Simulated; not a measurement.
ZnH₂SeO₅ — 17O nuclear quadrupole resonance

Cell: a Materials Project structure (computed, not necessarily an observed phase), taken as it stands.

Space group C2/c (No. 15); a = 7.0686, b = 8.2173, c = 7.7599 Å, β = 115.59°.

```
site  Wyckoff  site symmetry       x       y       z
  Zn       4d             -1  0.2500  0.7500  0.0000
   H       8f              1  0.0837  0.0516  0.2041
  Se       4e              2  0.5000  0.9127  0.7500
  O9       8f              1  0.5135  0.7970  0.5791
 O13       8f              1  0.7170  0.0298  0.8450
 O17       4e              2  0.5000  0.3767  0.7500
```

One atom of each set is listed; the run and its k-mesh use a cell of 18 atoms with edges of 5.42, 5.42, 7.76 Å.

The numbers come from a DFT calculation (r2SCAN, plane waves and PAW, scalar-relativistic, 500 eV cutoff, Γ-centred 5×5×4 k-points, Fermi–Dirac smearing 0.02 eV).

17O: I = 5/2, Q = -25.58 mb (year-2017 value). Static lattice, zero field.

(1) At which frequencies do the 17O NQR lines lie?

## Answers

(1) For I = 5/2 and η = 0 the lines are 3|C_Q|/20 and twice that; η pulls their ratio below 2. At large η the states mix, and weaker lines appear at sums of the main ones; lines under 5 % of the strongest are left out.

```csv
site,atoms,V_zz (10²¹ V/m²),C_Q (MHz),η,line frequencies (MHz)
O9,4,18.79,-11.6,0.18,"1.81, 3.46"
O13,4,18.28,-11.3,0.30,"1.86, 3.33"
O17,2,9.77,-6.04,0.94,"1.54, 1.61, 3.15"
```

At O9 and O13 V_zz points along the shorter of its two bonds, to Se (within 3°) in each case.

At this cell the r2SCAN pressure is -7 GPa, so with r2SCAN the cell would shrink if it were relaxed. The entry's cell may itself be off. The largest force is 0.9 eV/Å, so the atoms aren't at the calculated equilibrium and relaxing them would move these values.

Cost: the run behind this (18 atoms in its input) took 81 s of wall time on one thread of Arm Neoverse V2. Launch command: `dft run input.yaml --threads 1 --pin off --max-ram 2560MiB --backend cpu --events-out ev --progress --plain --runs-dir out`. The host was shared with other jobs. The program was a development build.
